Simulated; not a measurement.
# HgS (Fm-3m): convergence with smearing width

Aim: find how far smearing width must go before the results for HgS settle, at PBE. This setting moves, with any that are tied to it; all else stays.

All numbers are computed with an electronic-structure code; they aren't measurements. Logs are shortened: lines on timing, memory, paths and dates and some standing lists are left out, and cuts for length are marked.

### Step 1. Starting point

Symmetry: Fm-3m, No. 225, cubic system. The conventional cell has a = 5.582 Å, b = 5.582 Å, c = 5.582 Å, α = 90.00°, β = 90.00°, γ = 90.00°. Around Hg (site symmetry m-3m) lie 6 S at 2.79 Å. S (site symmetry m-3m) has 6 Hg at 2.79 Å as nearest neighbours.

Measurements of this composition are mostly on another form, of space group No. 152.

### Step 2. With smearing width 0.3 eV

Contents of input.yaml:

```yaml
crystal:
  lattice:
    - [0.0, 2.790765, 2.790765]
    - [2.790765, 0.0, 2.790765]
    - [2.790765, 2.790765, 0.0]
  atoms:
    - { symbol: Hg, position: [0.0, 0.0, 0.0] }
    - { symbol: S, position: [0.5, 0.5, 0.5] }
hamiltonian:
  xc: pbe
  pseudopotentials: { kind: paw_fr }
magnetization:
  noncollinear: true
  spin_orbit: true
kpoints:
  mp_grid: { grid: [7, 7, 7] }
scf:
  occupations: { method: cold, width: 0.3 }
output:
  forces: true
  stress: true
  eigenvalues: true
```

Potentials or basis: built-in PAW.

The run is started by

```
$ dft run input.yaml --threads 2 --pin off --max-ram 5632MiB --backend cpu --events-out ev --progress --plain --runs-dir out
```

The program printed:

```text
Warning: RAYON_NUM_THREADS=2 ignored (pool sized by the plan → 2); use --threads N
Engine: dft, x86_64-unknown-linux-gnu
Pseudopotentials: kind: paw_fr
Pseudopotential: Hg, paw_fr, valence charge 20, recommended cutoff 420 eV (normal), Hg.paw#standard-fr
Pseudopotential: S, paw_fr, valence charge 6, recommended cutoff 420 eV (normal), S.paw#standard-fr
Functional definition: PBE
  parameter kappa = 0.804
  parameter beta = 0.06672455060314922
  exchange = pbe_x(kappa = kappa, mu = beta*pi^2/3)
  correlation = pbe_c(beta = beta)
non-collinear run that drives no moment, with spin-orbit: no starting moment large enough to seed its density (crystal.atoms[].spin), no starting occupations that ask for one, no magnetisation constraint and no magnetic field, so the semilocal B_xc is pinned to zero
Crystal: 2 atoms, lattice volume = 43.471 Å³
Basis set: ecut = 420 eV, 869 PW (Γ), exchange–correlation on 54×54×54 points (8 copies of the dense FFT grid, shifted against one another)
Bands: 34, of which v1, the nominal top of the filled ones, is band 26 counted from 1 (25 counted from 0)
Symmetry: 48 space group operations + 48 with time reversal
Magnetic group: BNS 225.117 (UNI 1619), of the structure as read, at distance tolerance 3.5e-5 Å
k-points: 20 of 343
Projection manifold: j_resolved (fully-relativistic pseudo-atomic orbitals)
Non-local potential: Hg, projectors of the file, l = 0: 3, l = 1: 4, l = 2: 4, l = 3: 2
Non-local potential: S, projectors of the file, l = 0: 2, l = 1: 4, l = 2: 4
PAW form: soft (Blöchl's): semilocal exchange-correlation on the pseudo side does not see the compensation charge
PAW one-centre angular grid: Hg, 590 points (default); XC on 64 Gauss nodes
PAW one-centre angular grid: S, 110 points (default); XC on 64 Gauss nodes
Initial density: superposition of atomic densities (chi_scale 0.1, normalization cell, long waves kept (reshape's long-wave potential 0.00 eV rms))
Initial wavefunctions: pseudopotential atomic-orbital guess
Functional: x = pbe(κ = 0.804, μ = 0.2195149727645171), c = pbe(β = 0.06672455060314922)
SCF iter   1: F=—  HF=-14756.109235 eV  |F-HF|=—  |Δ(HF+E_count)|=         —  Δρ=2.42e-2  dr2=2.26e-1  dr2_m=0.00e0 (ungated)  ethr=3.10e-3  |M|=0.00e0 ∫|m|=0.00e0 μB  |m|>n=0.0e0 m-floor=0.0e0 τ_xc=0.0e0  β_m=0.30  ⟨swp⟩=7.3  Hψ=1599  notcnv=0
preconditioner: auto → Kerker (q_TF=auto, 2.504 Å⁻¹)  [metal: Δε(μ)=0.040 eV  Ē_g=11.127 eV  σ=0.300 eV  W_gap=0.09  n_scr=14 (ndim 8)  ℏωp=23.9 eV  f_vac=0.002  D(μ)=0.82/eV (n_scr^D=0)]
spin=Noncollinear: Kerker preconditioning applied to the charge; magnetization (m_x, m_y, m_z) channels mix plain (no charge-response kernel on spin).
SCF iter   2: F=—  HF=-14756.090939 eV  |F-HF|=—  |Δ(HF+E_count)|=   1.83e-2  S|Δr|=    0.00e0  Δρ=1.77e-2  dr2=1.21e-1  dr2_m=0.00e0 (ungated)  ethr=8.70e-4  |M|=0.00e0 ∫|m|=0.00e0 μB  |m|>n=0.0e0 m-floor=0.0e0 τ_xc=0.0e0  β_m=0.65  ⟨swp⟩=1.0  Hψ=420  notcnv=0
SCF iter   3: F=—  HF=-14756.071088 eV  |F-HF|=—  |Δ(HF+E_count)|=   1.99e-2  S|Δr|=    0.00e0  Δρ=3.45e-3  dr2=5.72e-3  dr2_m=0.00e0 (ungated)  ethr=4.66e-4  |M|=0.00e0 ∫|m|=0.00e0 μB  |m|>n=0.0e0 m-floor=0.0e0 τ_xc=0.0e0  β_m=0.73  ⟨swp⟩=2.0  Hψ=348  notcnv=0
SCF iter   4: F=—  HF=-14756.071346 eV  |F-HF|=—  |Δ(HF+E_count)|=   2.57e-4  S|Δr|=    0.00e0  Δρ=1.33e-3  dr2=4.27e-4  dr2_m=0.00e0 (ungated)  ethr=2.20e-5  |M|=0.00e0 ∫|m|=0.00e0 μB  |m|>n=0.0e0 m-floor=0.0e0 τ_xc=0.0e0  β_m=0.86  ⟨swp⟩=2.4  Hψ=521  notcnv=0
SCF iter   5: F=—  HF=-14756.071610 eV  |F-HF|=—  |Δ(HF+E_count)|=   2.65e-4  S|Δr|=    0.00e0  Δρ=3.16e-4  dr2=4.86e-5  dr2_m=0.00e0 (ungated)  ethr=1.64e-6  |M|=0.00e0 ∫|m|=0.00e0 μB  |m|>n=0.0e0 m-floor=0.0e0 τ_xc=0.0e0  β_m=0.81  ⟨swp⟩=2.0  Hψ=543  notcnv=0
SCF iter   6: F=—  HF=-14756.071623 eV  |F-HF|=—  |Δ(HF+E_count)|=   1.29e-5  S|Δr|=    0.00e0  Δρ=7.64e-5  dr2=2.03e-6  dr2_m=0.00e0 (ungated)  ethr=1.87e-7  |M|=0.00e0 ∫|m|=0.00e0 μB  |m|>n=0.0e0 m-floor=0.0e0 τ_xc=0.0e0  β_m=0.91  ⟨swp⟩=2.1  Hψ=474  notcnv=0
SCF iter   7: F=—  HF=-14756.071628 eV  |F-HF|=—  |Δ(HF+E_count)|=   4.57e-6  S|Δr|=    0.00e0  Δρ=2.00e-5  dr2=2.49e-7  dr2_m=0.00e0 (ungated)  ethr=7.82e-9  |M|=0.00e0 ∫|m|=0.00e0 μB  |m|>n=0.0e0 m-floor=0.0e0 τ_xc=0.0e0  β_m=0.95  ⟨swp⟩=2.0  Hψ=492  notcnv=0
SCF iter   8: F=-14756.071628 eV  HF=-14756.071628 eV  |F-HF|=8.65e-9  |Δ(HF+E_count)|=   3.96e-7  S|Δr|=    0.00e0  Δρ=6.22e-6  dr2=2.15e-8  dr2_m=0.00e0 (ungated)  ethr=3.85e-10  |M|=0.00e0 ∫|m|=0.00e0 μB  |m|>n=0.0e0 m-floor=0.0e0 τ_xc=0.0e0  ⟨swp⟩=9.1  Hψ=1546  notcnv=0
SCF 1 converged in 8 iterations: F = -14756.071628 eV  dr2 = 2.15e-8
SCF converged after 8 iterations
Stability not checked: this state was not tested for a lower state beside it, because cold or Methfessel-Paxton smearing, or corrected tetrahedra, fill the levels in a way that the test cannot read (fill_not_monotonic; see scf.lower_state_search)
Magnetization: |M| = 0.0000 μB,  M = (+0.0000, +0.0000, +0.0000) μB
Absolute magnetization: 0.0000 μB (∫|m|)
  site 0: m = (+0.0000, +0.0000, +0.0000) μB, |m| = 0.0000 μB  (R = 1.15 Å)
  site 1: m = (+0.0000, +0.0000, +0.0000) μB, |m| = 0.0000 μB  (R = 1.15 Å)
Free energy (F): -14756.071628 eV
Harris-Foulkes:  -14756.071628 eV  (|F-HF|=8.65e-9)
Internal energy: -14756.078876 eV  (E = F + TS)
E sigma→0 (E₀):  -14756.074044 eV
Entropy (-TS):   0.007247 eV (3.624 meV/atom)
Fermi energy:    10.340255 eV
--- Per-component energies (eV) ---
  E_band       = -444.888445
  E_kinetic    = 707.938407
  E_local      = -3035.404500  (includes V_loc(G=0)·N_el)
  E_nonlocal   = 87.128659
  E_hartree    = 1291.154179
  E_xc         = -316.493573
  E_vxc        = -348.433317  (∫ρ·V_xc dr)
  E_paw        = -10574.453949  (= ΣΔE_a)
  E_vpaw       = -438.425370  (= ΣTr[D̂ρ^β])
  E_aug_tail   = 0.000886  (compensation charges beyond the density's cutoff)
  E_ewald      = -2915.948986
  E_smearing   = 0.007247  (= −TS)
  E_closure    = 0.000000  (closes the sum)
  Σ components = -14756.071628   (vs F -14756.071628, Δ=0.00e0)
--- Forces (eV/Å), atoms counted from 1 ---
  atom   1  Hg     0.00000000     0.00000000     0.00000000
  atom   2  S     -0.00000000    -0.00000000    -0.00000000
  max |Σ_I F_I| component: 6.73e-29 eV/Å
--- Stress (GPa, compression-positive) ---
       -1.148150      -0.000000      -0.000000
        0.000000      -1.148150      -0.000000
       -0.000000      -0.000000      -1.148150
  P = ⅓ Tr σ = -1.1481 GPa (-11.481 kbar)
--- Band table (eV; the first three rows and the last of 20) ---
  k-point 0: bands = ["-103.6123", "-103.6123", "-65.7016", "-65.7016", "-47.4477", "-47.4477", "-47.4477", "-47.4477", "-2.8958", "-2.8958", "3.0197", "3.0197", "3.0197", "3.0197", "4.7946", "4.7946", "4.8010", "4.8010", "4.8010", "4.8010", "8.8483", "8.8483", "9.0832", "9.0832", "9.0832", "9.0832", "9.3796", "9.3796", "19.4050", "19.4050", "19.7258", "19.7258", "19.7258", "19.7258"]
  k-point 1: bands = ["-103.6123", "-103.6123", "-65.7016", "-65.7016", "-47.4481", "-47.4481", "-47.4478", "-47.4478", "-2.7260", "-2.7260", "2.9820", "2.9820", "3.0107", "3.0107", "4.6613", "4.6613", "4.7836", "4.7836", "4.7960", "4.7960", "7.3433", "7.3433", "9.2002", "9.2002", "9.3068", "9.3068", "11.1351", "11.1351", "17.5053", "17.5053", "18.6349", "18.6349", "19.2138", "19.2138"]
  k-point 2: bands = ["-103.6123", "-103.6123", "-65.7017", "-65.7017", "-47.4490", "-47.4490", "-47.4480", "-47.4480", "-2.2904", "-2.2904", "2.8854", "2.8854", "2.9467", "2.9467", "4.3076", "4.3076", "4.7232", "4.7232", "4.7827", "4.7827", "6.0858", "6.0858", "9.8194", "9.8194", "9.8232", "9.8232", "12.6972", "12.6972", "15.6713", "15.6713", "16.7980", "16.7980", "17.5213", "17.5213"]
  k-point 19: bands = ["-103.6123", "-103.6123", "-65.7018", "-65.7018", "-47.4496", "-47.4496", "-47.4490", "-47.4490", "-1.8410", "-1.8410", "2.9142", "2.9142", "3.3710", "3.3710", "4.4013", "4.4013", "4.8260", "4.8260", "5.3276", "5.3276", "6.3267", "6.3267", "6.9459", "6.9459", "8.0893", "8.0893", "12.2142", "12.2142", "16.1706", "16.1706", "17.6270", "17.6270", "17.9335", "17.9335"]
```

Run time: 1.6 s. Hardware: 2 threads of Intel Xeon Platinum 8488C (Sapphire Rapids), shared host; peak memory 0.46 GiB.

What came out:

```yaml
Free_energy: -14756.0716 eV
Pressure: -1.1 GPa
Band_gap_on_the_k_mesh: none (metal or under the smearing width)
```

### Step 3. With smearing width 0.2 eV

Edit input.yaml of step 2 so:

```diff
@@ -17,3 +17,3 @@
 scf:
-  occupations: { method: cold, width: 0.3 }
+  occupations: { method: cold, width: 0.2 }
 output:
```

Potentials or basis: built-in PAW.

The run is started by

```
$ dft run input.yaml --threads 2 --pin off --max-ram 5632MiB --backend cpu --events-out ev --progress --plain --runs-dir out
```

It took 1.6 s on 2 threads of Intel Xeon Platinum 8488C (Sapphire Rapids), shared host; peak memory 0.46 GiB.

What came out:

```yaml
Free_energy: -14756.0731 eV
Pressure: -1.1 GPa
Band_gap_on_the_k_mesh: none (metal or under the smearing width)
```

### Step 4. With smearing width 0.15 eV

Edit input.yaml of step 3 so:

```diff
@@ -17,3 +17,3 @@
 scf:
-  occupations: { method: cold, width: 0.2 }
+  occupations: { method: cold, width: 0.15 }
 output:
```

The run is started by

```
$ dft run input.yaml --threads 2 --pin off --max-ram 5632MiB --backend cpu --events-out ev --progress --plain --runs-dir out
```

Run time: 1.6 s. Hardware: 2 threads of Intel Xeon Platinum 8488C (Sapphire Rapids), shared host; peak memory 0.45 GiB.

What came out:

| Property | Result |
| --- | --- |
| Free energy | -14756.0728 eV |
| Pressure | -1.1 GPa |
| Band gap on the k mesh | none (metal or under the smearing width) |

### Step 5. With smearing width 0.1 eV

Edit input.yaml of step 4 so:

```diff
@@ -17,3 +17,3 @@
 scf:
-  occupations: { method: cold, width: 0.15 }
+  occupations: { method: cold, width: 0.1 }
 output:
```

The run is started by

```
$ dft run input.yaml --threads 2 --pin off --max-ram 5632MiB --backend cpu --events-out ev --progress --plain --runs-dir out
```

Wall time 1.6 s (2 threads of Intel Xeon Platinum 8488C (Sapphire Rapids), shared host); peak memory 0.43 GiB.

Results:

| Property | Result |
| --- | --- |
| Free energy | -14756.0719 eV |
| Pressure | -1.1 GPa |
| Band gap on the k mesh | none (metal or under the smearing width) |

### Step 6. With smearing width 0.05 eV

Edit input.yaml of step 5 so:

```diff
@@ -17,3 +17,3 @@
 scf:
-  occupations: { method: cold, width: 0.1 }
+  occupations: { method: cold, width: 0.05 }
 output:
```

Potentials or basis: built-in PAW.

The run is started by

```
$ dft run input.yaml --threads 2 --pin off --max-ram 5632MiB --backend cpu --events-out ev --progress --plain --runs-dir out
```

Wall time 1.8 s (2 threads of Intel Xeon Platinum 8488C (Sapphire Rapids), shared host); peak memory 0.46 GiB.

Results (log left out):

- Free energy: -14756.0706 eV
- Pressure: -1.1 GPa
- Band gap on the k mesh: none (metal or under the smearing width)

### Step 7. With smearing width 0.025 eV

Edit input.yaml of step 6 so:

```diff
@@ -17,3 +17,3 @@
 scf:
-  occupations: { method: cold, width: 0.05 }
+  occupations: { method: cold, width: 0.025 }
 output:
```

The run is started by

```
$ dft run input.yaml --threads 2 --pin off --max-ram 5632MiB --backend cpu --events-out ev --progress --plain --runs-dir out
```

Wall time 1.6 s (2 threads of Intel Xeon Platinum 8488C (Sapphire Rapids), shared host); peak memory 0.45 GiB.

It converged, with:

| Item | Value |
| --- | --- |
| Free energy | -14756.0701 eV |
| Pressure | -1.1 GPa |
| Band gap on the k mesh | none (metal or under the smearing width) |

### Step 8. With smearing width 0.01 eV

Edit input.yaml of step 7 so:

```diff
@@ -17,3 +17,3 @@
 scf:
-  occupations: { method: cold, width: 0.025 }
+  occupations: { method: cold, width: 0.01 }
 output:
```

The run is started by

```
$ dft run input.yaml --threads 2 --pin off --max-ram 5632MiB --backend cpu --events-out ev --progress --plain --runs-dir out
```

Wall time 1.7 s (2 threads of Intel Xeon Platinum 8488C (Sapphire Rapids), shared host); peak memory 0.46 GiB.

The run converged. Its results:

| Item | Value |
| --- | --- |
| Free energy | -14756.0698 eV |
| Pressure | -1.1 GPa |
| Band gap on the k mesh | none (metal or under the smearing width) |

### Step 9. With smearing width 0.005 eV

Edit input.yaml of step 8 so:

```diff
@@ -17,3 +17,3 @@
 scf:
-  occupations: { method: cold, width: 0.01 }
+  occupations: { method: cold, width: 0.005 }
 output:
```

Potentials or basis: built-in PAW.

The run is started by

```
$ dft run input.yaml --threads 2 --pin off --max-ram 5632MiB --backend cpu --events-out ev --progress --plain --runs-dir out
```

Wall time 1.7 s (2 threads of Intel Xeon Platinum 8488C (Sapphire Rapids), shared host); peak memory 0.45 GiB.

The run converged. Its results:

```yaml
Free_energy: -14756.0697 eV
Pressure: -1.1 GPa
Band_gap_on_the_k_mesh: none (metal or under the smearing width)
```

### Step 10. Summary

```csv
smearing width,"energy less the tightest run, at zero smearing (meV/atom)",pressure (GPa),SCF cycles,CPU time (s),peak memory (GiB)
0.3 eV,-2.20,-1.15,8,3,0.46
0.2 eV,-1.80,-1.09,8,3,0.46
0.15 eV,-1.33,-1.07,8,3,0.45
0.1 eV,-0.72,-1.06,8,3,0.43
0.05 eV,-0.31,-1.06,8,3.3,0.46
0.025 eV,-0.15,-1.06,7,2.8,0.45
0.01 eV,-0.04,-1.07,7,3.1,0.46
0.005 eV,0.00,-1.07,7,3.1,0.45
```

Against the tightest run, the energy stays within 1 meV/atom from 0.1 eV on; the pressure stays within 0.1 GPa from 0.3 eV on. Narrower smearing needs a denser k mesh, so at a fixed mesh the narrowest width isn't the most accurate. The tightest run that finished is the yardstick and may itself not be fully converged.
